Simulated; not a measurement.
Mechanical response of Zr (P6_3/mmc)

```
Zr
1.0
     3.24388    0.00000    0.00000
    -1.62194    2.80928    0.00000
     0.00000    0.00000    5.15558
Zr
2
Direct
  0.33333 0.66667 0.25000
  0.66667 0.33333 0.75000
```

Level of theory, where no other is named: r²SCAN, all-electron LAPW, scalar-relativistic. k mesh 16×16×10, strains of ±0.005, Fermi-Dirac smearing of 0.050 eV, basis error target 0.5 meV/atom. The cell was relaxed by PAW under this functional.

The cell is hexagonal and carries a residual pressure of 0.01 GPa at this level. Each strain component that symmetry leaves independent is applied at ±0.005 and ±0.01, the ions relax wherever a strain frees them, and the stress (tension positive, GPa) is read. Shears are engineering strains, γ = 2ε.

```
strain    size      σxx      σyy      σzz      σyz     σxz     σxy
    xx   -0.01  -1.6031  -0.6916  -0.6005   0.0000  0.0000  0.0000
    xx  -0.005  -0.8055  -0.3581  -0.2801   0.0000  0.0000  0.0000
    xx  +0.005   0.7230   0.2939   0.3459   0.0000  0.0000  0.0000
    xx   +0.01   1.4532   0.6139   0.6514   0.0000  0.0000  0.0000
    zz   -0.01  -0.6736  -0.6736  -1.7264   0.0000  0.0000  0.0000
    zz  -0.005  -0.3474  -0.3474  -0.8369   0.0000  0.0000  0.0000
    zz  +0.005   0.2794   0.2794   0.8878   0.0000  0.0000  0.0000
    zz   +0.01   0.5816   0.5816   1.7160   0.0000  0.0000  0.0000
    yz   -0.01  -0.0259  -0.0315   0.0336  -0.3378  0.0000  0.0000
    yz  -0.005  -0.0290  -0.0302   0.0349  -0.1691  0.0000  0.0000
    yz  +0.005  -0.0290  -0.0302   0.0349   0.1691  0.0000  0.0000
    yz   +0.01  -0.0259  -0.0315   0.0336   0.3378  0.0000  0.0000
```

The slope is [8(σ(+δ) − σ(−δ)) − (σ(+2δ) − σ(−2δ))]/(12δ), and the program imposes the crystal's symmetry on the matrix.

(1) What are the independent elastic constants?

(2) Is the crystal stable against homogeneous strain?

(3) What moduli does a random aggregate of grains have?

(4) With the density of 6.448 g/cm³, how fast does sound travel, and what Debye temperature follows?

(5) How far do the constants move if PAW replaces LAPW in the same cell?

Answers

(1) C11 = 152.9, C12 = 65.2, C13 = 62.6, C33 = 172.6, C44 = 33.8 GPa.

(2) The least eigenvalue of the 6×6 matrix is 33.8 GPa, so yes.

(3) Voigt and Reuss bounds: B from 95.3 to 95.5 and G from 40.3 to 41.5 GPa; their means are B = 95.4 and G = 40.9 GPa. Then E = 9BG/(3B + G) = 107.4 GPa, ν = (3B − 2G)/(6B + 2G) = 0.312 and B/G = 2.33, on the ductile side of Pugh's 1.75 (a rule of thumb).

(4) 

```csv
direction,slow (m/s),middle (m/s),fast (m/s)
x,2291,2607,4869
y,2291,2607,4869
z,2291,2291,5174
```

The mean of v⁻³ over directions and branches gives v_m = 2812 m/s and θ_D = (ħ/k_B) v_m (6π²n)^(1/3) = 292 K, n being atoms per volume. Young's modulus spans 97 to 137 GPa over directions, and the universal anisotropy index is 0.15.

(5) 

```json
{"constant": "C11", "LAPW (GPa)": "152.9", "PAW (GPa)": "152.9", "difference": "0.0"}
{"constant": "C12", "LAPW (GPa)": "65.2", "PAW (GPa)": "65.2", "difference": "0.0"}
{"constant": "C13", "LAPW (GPa)": "62.6", "PAW (GPa)": "62.7", "difference": "0.1"}
{"constant": "C33", "LAPW (GPa)": "172.6", "PAW (GPa)": "172.7", "difference": "0.1"}
{"constant": "C44", "LAPW (GPa)": "33.8", "PAW (GPa)": "33.9", "difference": "0.1"}
```

Keep in mind: responses of metals move with mesh and smearing; elastic stability says nothing of phonons or of other phases; the frozen-core PAW files of the compared runs were fitted under PBE, their cores solved anew for this functional.

Timing: of two timed runs behind this (r2SCAN elastic-constant; inputs of 2 atoms), the shorter needed 23 min of wall time and the longer 68 min, on one thread of Arm Neoverse V1. Launch command: `dft run input.yaml --threads 1 --pin off --max-ram 2560MiB --backend cpu --events-out ev --progress --plain --runs-dir out`. The hosts were shared with other jobs. The program was a development build.
